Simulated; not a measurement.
**TlF: pressure up to the limit of the methods**

The task here is to estimate one member of a computed series from the others.

Method: DFT, PBEsol, PAW with the program's default frozen-core files, scalar-relativistic.

**Starting point**

The structure is orthorhombic, space group Fmmm (No. 69). Conventional cell: a = 5.180 Å, b = 5.495 Å, c = 6.080 Å, α = 90.00°, β = 90.00°, γ = 90.00°. Tl (site symmetry mmm) has 4 F at 2.59 to 2.75 Å as nearest neighbours. F (site symmetry mmm) has 4 Tl at 2.59 to 2.75 Å as nearest neighbours.

As a file:

```
CELL_PARAMETERS angstrom
0.00000 2.74750 3.04000
2.59000 0.00000 3.04000
2.59000 2.74750 0.00000
ATOMIC_POSITIONS crystal
Tl 0.00000 0.00000 0.00000
F 0.50000 0.50000 0.50000
```

Whether this phase is the stable one at these pressures isn't tested.

Atoms are numbered in the order of the input: Tl1, F2.

Set-up of the first run:

Contents of input.yaml:

```yaml
crystal:
  lattice:
    - [0.0, 2.7475, 3.04]
    - [2.59, 0.0, 3.04]
    - [2.59, 2.7475, 0.0]
  atoms:
    - { symbol: Tl, position: [0.0, 0.0, 0.0] }
    - { symbol: F, position: [0.5, 0.5, 0.5] }
kpoints:
  mp_grid: { grid: [9, 9, 9] }
scf:
  occupations: { method: fermi_dirac, width: 0.03 }
hamiltonian:
  xc: pbesol
  pseudopotentials: { kind: paw }
output:
  forces: true
  stress: true
relax:
  f_tol: 0.01
  max_steps: 30
  cell: { stress_tol: 0.05, fix: [volume] }
```

Launch:

```bash
dft run input.yaml --threads 1 --pin off --max-ram 2048MiB --backend cpu --events-out ev --progress --plain --runs-dir out
```

Steps of the session up to this table: Shape and atoms relaxed at the given volume, PAW; Volume scaled by 1, PAW; Shape and atoms relaxed at 0.75 of the volume, PAW; Volume scaled by 0.75, PAW; Shape and atoms relaxed at 0.45 of the volume, PAW; Volume scaled by 0.45, PAW; Shape and atoms relaxed at 0.4 of the volume, PAW; Volume scaled by 0.4, PAW.

One table of the session follows, with a row left open; its other results are not shown here.

```
method  volume over the first  volume (Å³/atom)  pressure (GPa)
   PAW                      1            21.633           -0.89
   PAW                   0.75            16.225           19.90
   PAW                   0.45                 ?               ?
   PAW                    0.4             8.653          318.46
```

Estimate the missing values for PAW, 0.45.

As computed: volume (Å³/atom): 9.735; pressure (GPa): 207.37. In the column «volume (Å³/atom)» it lies between PAW, 0.4 (8.653) and PAW, 0.75 (16.225).

Caveats from the session: Warnings in the runs' records: near symmetry operations not taken, structure snapped to symmetry.

Cost: 8 timed runs behind this (inputs of 2 atoms) took 1.9 to 30 s of wall time each (median 7.7 s), on one thread of AMD EPYC 7R43 (Zen 3). The hosts were shared, so the times are rough. The program was a development build.
